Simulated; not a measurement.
Si: an alloy series on one sublattice

Si, Fd-3m, a = 5.470 Å. The program: PBE, PAW, 420 eV, Γ-centred 6×6×6 mesh on 8 atoms, Gaussian smearing 0.10 eV; no spin polarisation. Ge replaces Si on a share x of its sites in ordered cells of 8 atoms, relaxed within their symmetry; both ends keep this structure, and each row is the lowest of the orders tried at that x (1 to 2). The mixing energy is per mixed site over the two ends. A gap is open only at x = 0.00, 0.25, 0.50, 0.75; the other cells are metals at this level.

```
    x mixing energy (meV/site) V (Å³/atom)
0.000                       0.0       20.459
0.250                      12.8       21.185
0.500                      18.1       21.978
0.750                      14.5       22.891
0.875                         ?            ?
1.000                       0.0       23.896
```

Task: Fit the regular-solution form ΔH = Ω x(1 − x), and V = the straight line between the end volumes + b x(1 − x), to the other rows and predict the missing row.

Result: With w = x(1 − x): x = 0.250, w = 0.1875, ΔH/w = 68, excess volume -0.133; x = 0.500, w = 0.2500, ΔH/w = 72, excess volume -0.199; x = 0.750, w = 0.1875, ΔH/w = 77, excess volume -0.146. Least squares through zero (Σ w·y / Σ w²) gives Ω = 72.61 meV and b = -0.7694 Å³. At face value a random solution would unmix below Ω/2k_B = 420 K. The orders tried at one x differ by up to 2 meV/site, and taking the lowest tends to put Ω under a random alloy's. At x = 0.875, w = 0.1094: ΔH = 7.9 meV/site and V = 23.382 Å³/atom (computed 23.391). The run gave 9.4 meV/site, so the fit is 1.5 meV/site too low, small in itself but 8 % of the span of the series. Note that the gap is closed there and open in the run one row up.

The computed energies at x = 0.250 and 0.750 differ by 1.7 meV/site, though both cells hold the same order with the two species exchanged: a skew, which a form symmetric in x can't hold.

Cost: 8 runs of about 3.6 core-minutes in all, on AMD EPYC 9R45 (Zen 5) (shared hosts).